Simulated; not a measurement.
Crystal: LaSe.

```xyz
2
Lattice="0.0000 3.0300 3.0300 3.0300 0.0000 3.0300 3.0300 3.0300 0.0000" Properties=species:S:1:pos:R:3 pbc="T T T"
La    0.0000    0.0000    0.0000
Se    3.0300    3.0300    3.0300
```

* Program: an electronic-structure code
* Task: single point
* Functional: PBE
* Potentials or basis: all-electron LAPW, scalar-relativistic
* Cutoff: 173 eV (chosen from the basis error)
* Basis error allowed: 0.001 eV/atom
* k mesh: 8 × 8 × 8
* Occupations: fermi-dirac, width 0.05 eV
* Spin: no spin polarisation

On this cell: pressure 1.7 GPa; largest force zero by symmetry; band gap on the k mesh none (metal or under the smearing width).

The same run follows on a disturbed copy (atoms moved at random, drawn with an rms of 0.05 Å):

```
La Se
1.0
     0.00000    3.03000    3.03000
     3.03000    0.00000    3.03000
     3.03000    3.03000    0.00000
La Se
1 1
Direct
  0.00798 0.00200 0.98853
  0.49705 0.49449 0.50852
```

Q: What does the disturbed cell give?

A: The energy (extrapolated to zero smearing) moves by +8.3 meV/atom; pressure 1.9 GPa; largest force 0.454 eV/Å; band gap on the k mesh none (metal or under the smearing width).

Forces in eV/Å, atoms in the order of the input:
```
La   0.235  0.171 -0.349
Se  -0.235 -0.171  0.349
```

Stress tensor (GPa, compression positive):
```
 1.83 -0.03  0.05
-0.03  1.78  0.04
 0.05  0.04  1.96
```

Of two timed runs behind this (PBE single point; inputs of 2 atoms), the shorter took 2.2 s of wall time and the longer 26 s, on 2 threads of AMD EPYC 9R45 (Zen 5). Launch command: `dft run input.yaml --threads 2 --pin off --max-ram 5120MiB --backend cpu --events-out ev --progress --plain --runs-dir out`. The hosts were shared, and the program was a development build.
